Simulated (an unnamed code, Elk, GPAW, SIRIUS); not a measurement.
## Equation of state of CuI under PBE

```cif
data_structure
_symmetry_space_group_name_H-M 'F-43m'
_symmetry_Int_Tables_number 216
_cell_length_a 6.0630
_cell_length_b 6.0630
_cell_length_c 6.0630
_cell_angle_alpha 90.000
_cell_angle_beta 90.000
_cell_angle_gamma 90.000
_cell_volume 222.88
loop_
_atom_site_label
_atom_site_type_symbol
_atom_site_symmetry_multiplicity
_atom_site_Wyckoff_symbol
_atom_site_fract_x
_atom_site_fract_y
_atom_site_fract_z
_atom_site_occupancy
I1 I 4 a 0.00000 0.00000 0.00000 1
Cu1 Cu 4 c 0.25000 0.25000 0.25000 1
```

The cell was scaled at fixed shape and fractions and run with SIRIUS, PseudoDojo 0.4.1 PBE standard (scalar relativistic), cutoff 1254 eV; PBE, k mesh 8 × 8 × 8 on the cell of 2 atoms, fermi-dirac occupations of 0.05 eV, no spin polarisation, no spin-orbit coupling. Energies are those that the program minimises, any entropy of the smearing included.

```tsv
V (Å³/atom)	energy over the lowest row (meV/atom)
26.1879	19.688
26.7451	9.564
27.3023	3.187
27.8595	?
28.4167	0.000
28.9738	2.467
29.5310	7.225
```

Problem. Fit the third-order Birch-Murnaghan form, give V0, B0 and B′, and predict the energy left open.

Solution. With y = (V0/V)^(2/3), E = E0 + (9 V0 B0/16) [(y - 1)³ B′ + (y - 1)² (6 - 4y)]. Least squares through the rows shown give V0 = 28.1611 Å³/atom, E0 = -0.283 meV, B0 = 39.83 GPa (1 eV/Å³ = 160.218 GPa) and B′ = 5.21, with a largest miss of 0.004 meV. At V = 27.8595 the form with these constants gives 0.128 meV; the run gave 0.127 meV an atom. Other set-ups at this level, from all their volumes (Å³/atom, GPa): unnamed code, unnamed-code PAW (earlier soft set): V0 28.063, B0 39.04; Elk, all-electron APW+lo, large basis: V0 28.085, B0 38.94; GPAW, GPAW PAW data sets (gpaw-data 1.2.1): V0 28.520, B0 38.36; the unnamed code, all-electron LAPW, scalar-relativistic: V0 28.087, B0 38.95. Measured volume: 27.72 Å³/atom (arxiv:2305.18931), so the fit lies +1.6 % from it. The runs are for a static lattice.

Wall times with 2 atoms in the input: PBE equation of state in the unnamed code (2 runs), 20 s to 2.7 min each on one thread. The hosts were shared, and the unnamed code was a development build.
